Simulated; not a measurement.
**Straining InGaAs$_{2}$**

Level of theory: DFT r2SCAN, scalar-relativistic, plane waves, PAW. Run with 500 eV cutoff, 8×8×6 k-mesh, Gaussian smearing of 0.01 eV, no spin polarisation.

Reference structure (relaxed):

```yaml
crystal:
  lattice:
    - [4.15328, 0.00000, 0.00000]
    - [0.00000, 4.15328, 0.00000]
    - [0.00000, 0.00000, 5.92230]
  atoms:
    - { symbol: In, position: [0.00000, 0.00000, 0.50000] }
    - { symbol: Ga, position: [0.50000, 0.50000, 0.00000] }
    - { symbol: As, position: [0.50000, 0.00000, 0.76989] }
    - { symbol: As, position: [0.00000, 0.50000, 0.23011] }
```

Deformation: uniaxial strain along c, with the lengths of a and b and the atoms relaxed and the angles held, all within the symmetry that the strain leaves. Energies are extrapolated to zero smearing. Stress is positive in compression, on the Cartesian axes of the cell above. Gaps are generalised Kohn–Sham gaps over the whole zone.

Strains computed: -3.0, -2.0, -1.0, +1.0, +2.0, +3.0 %.

(1) At which strain does the energy stand 2.2 meV/atom over the relaxed crystal with σxx = 0.01, σyy = 0.01, σzz = -1.40 GPa?

Results:

(1) +2.0 %. The gap there is 0.21 eV against 0.30 unstrained.

Timing: 14 of the runs behind this (inputs of 4 atoms) needed 36 s to 2.9 min of wall time each (median 57 s), on one thread of Intel Xeon Platinum 8375C (Ice Lake). Among them: r2SCAN single point, 36 s; r2SCAN cell relaxation (6 runs), 2 to 2.9 min each. The times give a sense of scale, and aren't a controlled comparison. The hosts were shared, and the program was a development build.
